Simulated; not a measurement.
**Sb: stiffness from a series of strains**

```xyz
1
Lattice="0.0000 2.3050 2.3050 2.3050 0.0000 2.3050 2.3050 2.3050 0.0000" Properties=species:S:1:pos:R:3 pbc="T T T"
Sb    0.0000    0.0000    0.0000
```

The cell comes from COD entry 9013009, which wasn't checked; take it as a given geometry.

No spin–orbit coupling, which matters for the heavy atoms here.

Theory: DFT, PBE, all-electron LAPW, scalar-relativistic.

Numerical set-up: a Γ-centred 12×12×12 k mesh, Fermi–Dirac smearing of 0.05 eV, basis error target 1 meV/atom, no spin polarisation.

The strain is applied along the Cartesian axes of the cell as listed (the other components stay zero). Fractional coordinates are held (clamped ions).

σ is the change of stress from the unstrained cell, whose pressure is 8.71 GPa (positive in compression); in σ tension is positive, so slopes are stress–strain coefficients at that pressure. In a metal the k mesh adds noise.

Only quantities that a quadratic follows smoothly over the whole series are listed; rougher ones are left out.

```csv
εxx = εyy,σzz (GPa),σxx (GPa)
-0.0300,-7.18,-6.60
-0.0200,-4.34,-4.24
-0.0100,-1.95,-2.02
0.0000,0.00,0.00
0.0100,1.88,1.66
0.0300,5.11,4.62
```

Q: Fit the series and read off the stiffness at zero strain.

A: Least-squares fits y = p0 + p1 x + p2 x² to the rows give σzz (GPa): p1 = 202, p2 = -1200; σxx (GPa): p1 = 187, p2 = -1100. So 2 C12 = 202 GPa and C11 + C12 = 187 GPa.

Q: One run, at εxx = εyy = 0.0200, is withheld. Predict its row.

A: The fits give 3.64, 3.27; the run gave 3.67, 3.10.

Time and hardware: 7 timed runs behind this took 5.6 to 11 s of wall time each (median 7.5 s), on one thread of Arm Neoverse V2 or Intel Xeon 6975P-C (Granite Rapids), where recorded. Launch command of the longest: `dft run input.yaml --threads 1 --pin off --max-ram 3072MiB --backend cpu --events-out ev --progress --plain --runs-dir out`. Some hosts were shared with other jobs. The program was a development build.
